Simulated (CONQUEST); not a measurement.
Runs of CONQUEST 1.3 on YSn3. It takes space group Pm-3m (No. 221, cubic). The conventional cell has a = 4.700 Å, b = 4.700 Å, c = 4.700 Å, α = 90.00°, β = 90.00°, γ = 90.00°. Sn (site symmetry 4/mmm) is surrounded by 8 Sn at 3.32 Å and 4 Y at 3.32 Å. Around Y (site symmetry m-3m) lie 12 Sn at 3.32 Å. The cell is a database's computed one.

```tsv
potentials or basis	cell	gap on the mesh (eV)	pressure (GPa)	largest force (eV/Å)
PseudoDojo NC PBE, DZP, grid cutoff 120 Ha	as given	none	(a)	-
PseudoDojo NC PBE, SZ, grid cutoff 120 Ha	as given	none	5.5	-
PseudoDojo NC PBE, SZP, grid cutoff 120 Ha	as given	none	2.7	-
PseudoDojo NC PBE, DZ, grid cutoff 120 Ha	atoms moved at random, drawn with an rms of 0.05 Å	none	2.5	0.49
PseudoDojo NC PBE, DZP, grid cutoff 120 Ha	atoms moved at random, drawn with an rms of 0.05 Å	none	2.0	0.47
PseudoDojo NC PBE, SZ, grid cutoff 120 Ha	atoms moved at random, drawn with an rms of 0.05 Å	none	5.7	0.47
PseudoDojo NC PBE, SZP, grid cutoff 120 Ha	atoms moved at random, drawn with an rms of 0.05 Å	none	2.9	0.47
PseudoDojo NC PBE, DZ, grid cutoff 120 Ha	as given	none	2.3	-
```

Alike in all rows: task single point; level PBE; no spin polarisation; k mesh 5 × 5 × 5; smearing fermi-dirac 0.05 eV.

Q: Estimate the missing entries.

A: (a) 1.9.

Caveats: the basis of atomic orbitals isn't converged, which shifts pressures, moduli and gaps; the atomic basis is small (some runs).

A k mesh can miss the band edges, and the runs leave out spin-orbit coupling on Sn, Y.

A gap of «none» marks a metal or a gap under the smearing width.

Time and hardware: 8 timed runs behind this (PBE single point) took 20 to 61 s of wall time each (median 36 s), on one thread of Intel Xeon Platinum 8488C (Sapphire Rapids). Launch command: `OMP_NUM_THREADS=1 Conquest`. The hosts were shared with other jobs.
